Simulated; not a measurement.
**Stress against strain in Ba₂N**

```yaml
crystal:
  lattice:
    - [1.99540, 1.15204, 7.35967]
    - [-1.99540, 1.15204, 7.35967]
    - [0.00000, -2.30409, 7.35967]
  atoms:
    - { symbol: Ba, position: [0.26690, 0.26690, 0.26690] }
    - { symbol: Ba, position: [0.73310, 0.73310, 0.73310] }
    - { symbol: N, position: [0.00000, 0.00000, 0.00000] }
```

Atom numbers follow the list: Ba1, Ba2, N3.

The cell is COD entry 1535917, as deposited and not checked against the literature; nothing was relaxed.

Spin–orbit coupling is left out, though it moves levels of the heavy atoms by tenths of an eV or more.

All numbers below come from DFT, LDA, all-electron LAPW, scalar-relativistic.

Sampling and basis: a Γ-centred 9×9×9 k mesh, Fermi–Dirac smearing of 0.02 eV, basis error target 1 meV/atom, no spin polarisation.

The strain is applied along the Cartesian axes of the cell as listed (the other components stay zero). Fractional coordinates are held (clamped ions).

σ is the change of stress from the unstrained cell, whose pressure is -1.91 GPa (positive in compression); in σ tension is positive, so slopes are stress–strain coefficients at that pressure. In a metal the k mesh adds noise.

Only quantities that a quadratic follows smoothly over the whole series are listed; rougher ones are left out.

```
    εzz  σzz (GPa)  σxx (GPa)
-0.0200      -1.27      -0.32
 0.0000       0.00       0.00
 0.0100       0.64       0.15
 0.0200       1.28       0.29
```

Problem. Fit the series and read off the stiffness at zero strain.

Solution. Least-squares fits y = p0 + p1 x + p2 x² to the rows give σzz (GPa): p1 = 63.8, p2 = 11; σxx (GPa): p1 = 15.3, p2 = -39. So C33 = 64 GPa and C13 = 15 GPa, for these axes.

Problem. One run, at εzz = -0.0100, is withheld. Predict its row.

Solution. The fits give -0.64, -0.16; the run gave -0.64, -0.16.

Timing: 5 timed runs behind this (inputs of 3 atoms) took 40 to 70 s of wall time each (median 46 s), on one thread of Arm Neoverse V2 or Intel Xeon Platinum 8488C (Sapphire Rapids). Launch command: `dft run input.yaml --threads 1 --pin off --max-ram 4096MiB --backend cpu --events-out ev --progress --plain --runs-dir out`. The hosts were shared, so the times are rough. The program was a development build.
